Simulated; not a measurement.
**Run, K2SnCl6**

The input, for the program (plane waves, PAW):

```yaml
crystal:
  lattice:
    - [0.0, 5.027634, 5.027634]
    - [5.027634, 0.0, 5.027634]
    - [5.027634, 5.027634, 0.0]
  atoms:
    - { symbol: K, position: [0.25, 0.25, 0.25] }
    - { symbol: K, position: [0.75, 0.75, 0.75] }
    - { symbol: Sn, position: [0.0, 0.0, 0.0] }
    - { symbol: Cl, position: [0.755, 0.245, 0.245] }
    - { symbol: Cl, position: [0.245, 0.755, 0.245] }
    - { symbol: Cl, position: [0.245, 0.755, 0.755] }
    - { symbol: Cl, position: [0.755, 0.245, 0.755] }
    - { symbol: Cl, position: [0.245, 0.245, 0.755] }
    - { symbol: Cl, position: [0.755, 0.755, 0.245] }
  symmetry: { tolerance: 0.0003 }
kpoints:
  mp_grid: { grid: [5, 5, 5], shift: [0, 0, 0] }
  band_path:
    path:
      - [0.0, 0.0, 0.0]
      - [0.5, 0.0, 0.5]
      - [0.625, 0.25, 0.625]
      - [0.375, 0.375, 0.75]
      - [0.0, 0.0, 0.0]
      - [0.5, 0.5, 0.5]
      - [0.5, 0.25, 0.75]
      - [0.5, 0.0, 0.5]
    npoints: 10
magnetization:
  spin_polarized: false
scf:
  occupations: { method: fermi_dirac, width: 0.03 }
  lower_state_search: "off"
  max_iter: 200
hamiltonian:
  pseudopotentials: { kind: paw }
  xc: pbesol
basis:
  ecutwfc: 420
  fft_grid_basis: typed
output:
  forces: true
  stress: true
  eigenvalues: true
  bader: true
  populations: true
  elf: true
  write_potential: true
  volumetric_format: npy
  dos:
    e_range: [-12, 8]
    de: 0.05
    projected: { site_lists: { Cl: [Cl], K: [K], Sn: [Sn] } }
  write_density: true
checkpoint:
  read: saved_state
```

Launched with:

```sh
dft run input.yaml --threads 1 --pin off --max-ram 2560MiB --backend cpu --events-out ev --progress --plain --runs-dir out
```

The saved state is an earlier solution for the same cell, perhaps on another mesh. 

Parts of the output:

```
Pseudopotentials: kind: paw
Pseudopotential: K, paw, valence charge 9, recommended cutoff 420 eV (normal), K.paw
Pseudopotential: Sn, paw, valence charge 14, recommended cutoff 420 eV (normal), Sn.paw
Pseudopotential: Cl, paw, valence charge 7, recommended cutoff 420 eV (normal), Cl.paw
Functional definition: PBEsol
  exchange = pbesol_x
  correlation = pbesol_c
Crystal: 9 atoms, lattice volume = 254.168 Å³
Basis set: ecut = 420 eV, 4957 PW (Γ), exchange–correlation on 96×96×96 points (8 copies of the dense FFT grid, shifted against one another)
Bands: 46, of which v1, the nominal top of the filled ones, is band 37 counted from 1 (36 counted from 0)
Symmetry: 48 space group operations
Space group: Fm-3m (ITA 225), of the structure as read, at distance tolerance 1.9e-3 Å
k-points: 10 of 125
Initial density: read from a saved state, or passed on in memory by an earlier SCF of this step, an earlier step, the calling program or the single point that the run made first
Functional: x = pbesol(κ = 0.804, μ = 0.1235), c = pbesol(β = 0.046)
SCF iter   1: F=—  Δρ=3.44e-4  dr2=7.47e-4  defer=2
SCF iter   2: F=—  Δρ=1.18e-4  dr2=3.80e-5  defer=1
SCF iter   3: F=—  Δρ=5.45e-5  dr2=6.65e-6  defer=1
SCF iter   4: F=—  Δρ=1.16e-5  dr2=4.92e-7  defer=1
SCF iter   5: F=-15359.8113 eV  Δρ=4.27e-6  dr2=5.85e-8
Free energy (F): -15359.8113 eV
Harris-Foulkes:  -15359.8113 eV  (|F-HF|=2.62e-8)
Internal energy: -15359.8113 eV  (E = F + TS)
E sigma→0 (E₀):  -15359.8113 eV
Fermi energy:    3.0616 eV
--- Per-component energies (eV) ---
  E_band       = -524.2184
  E_kinetic    = 1657.4809
  E_local      = -4269.8124  (includes V_loc(G=0)·N_el)
  E_nonlocal   = 172.2953
  E_hartree    = 1736.1918
  E_xc         = -1278.2315
  E_vxc        = -1148.0261  (∫ρ·V_xc dr)
  E_paw        = -9446.6644  (= ΣΔE_a)
  E_vpaw       = -408.5510  (= ΣTr[D̂ρ^β])
  E_aug_tail   = 0.0006  (compensation charges beyond the density's cutoff)
  E_ewald      = -3932.0429
  E_core_change = 0.9712  (= ΣΔE_core)
  E_smearing   =  0.0000  (= −TS)
--- Forces (eV/Å), atoms counted from 1 ---
  atom   1  K      0.0000     0.0000     0.0000
  atom   2  K      0.0000     0.0000     0.0000
  atom   3  Sn     0.0000     0.0000     0.0000
  atom   4  Cl    -0.2192     0.0000     0.0000
  atom   5  Cl     0.0000    -0.2192     0.0000
  atom   6  Cl     0.2192     0.0000     0.0000
  atom   7  Cl     0.0000     0.2192     0.0000
  atom   8  Cl     0.0000     0.0000    -0.2192
  atom   9  Cl     0.0000     0.0000     0.2192
--- Stress (GPa, compression-positive) ---
       -0.9431       0.0000       0.0000
        0.0000      -0.9431       0.0000
        0.0000       0.0000      -0.9431
  P = ⅓ Tr σ = -0.9431 GPa (-9.431 kbar)
--- Löwdin populations: 9 sites ---
  site symbol       q [e]
     0      K      8.2359
     1      K      8.2359
     2     Sn     12.8990
     3     Cl      7.3871
     4     Cl      7.3871
     5     Cl      7.3871
     6     Cl      7.3871
     7     Cl      7.3871
     8     Cl      7.3871
  spilling = 0.0041 (of n_electrons = 74.0000)
```

Origin: a database entry at a rescaled volume.

Timing: the run behind this (9 atoms in its input) needed 53 s (wall time) on one thread (processor not recorded). The program was a development build.
